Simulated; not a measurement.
Something may be wrong with this calculation of YSe.

Contents of input.yaml:

```yaml
crystal:
  lattice:
    - [0.0, 2.8515, 2.8515]
    - [2.8515, 0.0, 2.8515]
    - [2.8515, 2.8515, 0.0]
  atoms:
    - { symbol: "Y", position: [0.5, 0.5, 0.5] }
    - { symbol: Se, position: [0.0, 0.0, 0.0] }
hamiltonian:
  xc: pbe
  pseudopotentials: { kind: paw, core: large }
kpoints:
  mp_grid: { grid: [6, 6, 6] }
scf:
  occupations: { method: cold, width: 0.1 }
  max_iter: 80
output:
  forces: true
  stress: true
elastic:
  mode: relaxed_ion
  stencil: two_point
total_charge: 0.5
```

Potentials or basis: built-in PAW large core.

Launch:

```console
$ dft run input.yaml --threads 1 --pin off --max-ram 2560MiB --backend cpu --events-out ev --progress --plain --runs-dir out
```

Output:

```text
Warning: RAYON_NUM_THREADS=1 ignored (pool sized by the plan → 1); use --threads N
Engine: dft, aarch64-unknown-linux-gnu
Pseudopotentials: kind: paw
Pseudopotential: Y, paw, valence charge 11, recommended cutoff 420 eV (normal), Y.paw
Pseudopotential: Se, paw, valence charge 6, recommended cutoff 420 eV (normal), Se.paw#standard-large-core
Functional definition: PBE
  parameter kappa = 0.804
  parameter beta = 0.06672455060314922
  exchange = pbe_x(kappa = kappa, mu = beta*pi^2/3)
  correlation = pbe_c(beta = beta)
Crystal: 2 atoms, lattice volume = 46.371 Å³
Basis set: ecut = 420 eV, 893 PW (Γ), exchange–correlation on 54×54×54 points (8 copies of the dense FFT grid, shifted against one another)
[... 109 lines left out ...]
  C = ∂σ_k/∂η_j (tension-positive GPa; Voigt order 11 22 33 23 13 12):
       253.678     44.198     44.198      0.000      0.000     -0.000
        44.198    253.678     44.198     -0.000      0.000      0.000
        44.198     44.198    253.678     -0.000     -0.000      0.000
         0.000      0.000      0.000     25.070      0.000     -0.000
         0.000     -0.000     -0.000     -0.000     25.070      0.000
         0.000     -0.000     -0.000     -0.000     -0.000     25.070
  reference stress σ⁰ (GPa):    -11.329    -11.329    -11.329     -0.000     -0.000     -0.000
  C* (energy form; C + prestress term) asymmetry max|C*_kj − C*_jk| = 1.421e-14 GPa — a small one proves nothing (zero by symmetry where the batch's group is 432, −43m or m−3m); a large one is finite-difference/SCF noise where every solve meets its electron count
  moduli (Voigt/Reuss/Hill, GPa): K = 114.02/114.02/114.02   G = 56.94/36.03/46.49   E = 122.77   ν = 0.321
[... 1 line left out ...]
  the curvature holds the deformation-potential term
  strain η (Voigt 11):  stress-route row diagonal C_11 = 253.68 GPa, energy-path curvature d²(F+E_count+ΔE)/dδ²/Ω₀ = 253.68 GPa
         δ    σ_11 (GPa)             F (eV)   n_scf  n_hpsi   n_pw
    -2.000e-3     -11.8423       -6436.2700662       8    8214    934   relax 0 steps, max|allowed force component| 3.20e-30 eV/Å
     2.000e-3     -10.8276       -6436.2484235       6    6626    934   relax 0 steps, max|allowed force component| 1.89e-29 eV/Å
  strain η (Voigt 23):  stress-route row diagonal C_44 = 25.07 GPa, energy-path curvature d²(F+E_count+ΔE)/dδ²/Ω₀ = 30.74 GPa
         δ    σ_23 (GPa)             F (eV)   n_scf  n_hpsi   n_pw
    -2.000e-3      -0.0501       -6436.2593468       7   11511    934   relax 0 steps, max|allowed force component| 1.96e-29 eV/Å
     2.000e-3       0.0501       -6436.2593468       5    9911    934   relax 0 steps, max|allowed force component| 2.96e-29 eV/Å
```

Q: What happened, and what is wrong with the input?

A: The calculation finished and met its thresholds. The input holds a flaw that was put in on purpose: a charge that the system can't hold (total_charge = 0.5). The program doesn't stop on it, so the numbers can't be trusted though the run ends normally.

Cost: the PBE elastic-constant run behind this (2 atoms in its input) took 7 s on one thread of Arm Neoverse V1, with a peak memory of 0.31 GiB. The host was shared, so the time is rough. The program was a development build.
